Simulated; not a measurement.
The system is SnAu (Yuanjiangite).

```xyz
4
Lattice="4.3140 0.0000 0.0000 -2.1570 3.7360 0.0000 0.0000 0.0000 5.5120" Properties=species:S:1:pos:R:3 pbc="T T T"
Au    0.0000    0.0000    2.7560
Au    0.0000    0.0000    0.0000
Sn    2.1570    1.2453    4.1340
Sn    0.0000    2.4907    1.3780
```

| Quantity | Value |
| --- | --- |
| Program | unnamed code |
| Task | relaxation of cell and atoms |
| Functional | BLYP |
| Potentials or basis | built-in PAW |
| Cutoff | 420 eV (not typed: the program's choice for these potentials) |
| k mesh | 7 × 7 × 5 |
| Occupations | fermi-dirac, width 0.05 eV |
| Spin | no spin polarisation |

At the start: volume 22.21 Å³/atom.

Q: How do energy, volume and symmetry change on relaxing?

A: It ends after 5 steps and the volume is 26.09 Å³/atom (+17.5 %); space group P6_3/mmc (No. 194, to 0.05 Å).

Step by step:
```tsv
step	energy change (eV)	largest force (eV/Å)	volume (Å³)
1	0.0000	0.0000	88.84
2	-0.5442	0.0000	100.85
3	-0.5638	0.0000	103.38
4	-0.5652	0.0000	104.35
5	-0.5693	0.0000	104.35
```

Final structure:
```
Au Sn
1.0
     4.54295    0.00000    0.00000
    -2.27148    3.93431    0.00000
     0.00000    0.00000    5.83819
Au Sn
2 2
Direct
  0.00000 0.00000 0.50000
  0.00000 0.00000 0.00000
  0.66667 0.33333 0.75000
  0.33333 0.66667 0.25000
```

Caveat: the volume moved by over 15 %; the plane-wave basis is chosen anew once the cell has moved, so the energies of steps on either side of that aren't comparable; the PAW data sets come from PBE, with cores solved anew for the run's functional, which leaves a small shift of forces and pressure.

Timing: the BLYP cell relaxation behind this (4 atoms in its input) took 13 s (wall time) on 2 threads of Arm Neoverse V2, with a peak memory of 0.43 GiB. Launch command: `dft run input.yaml --threads 2 --pin off --max-ram 5632MiB --backend cpu --events-out ev --progress --plain --runs-dir out`. The host was shared, so the time is rough. The program was a development build.
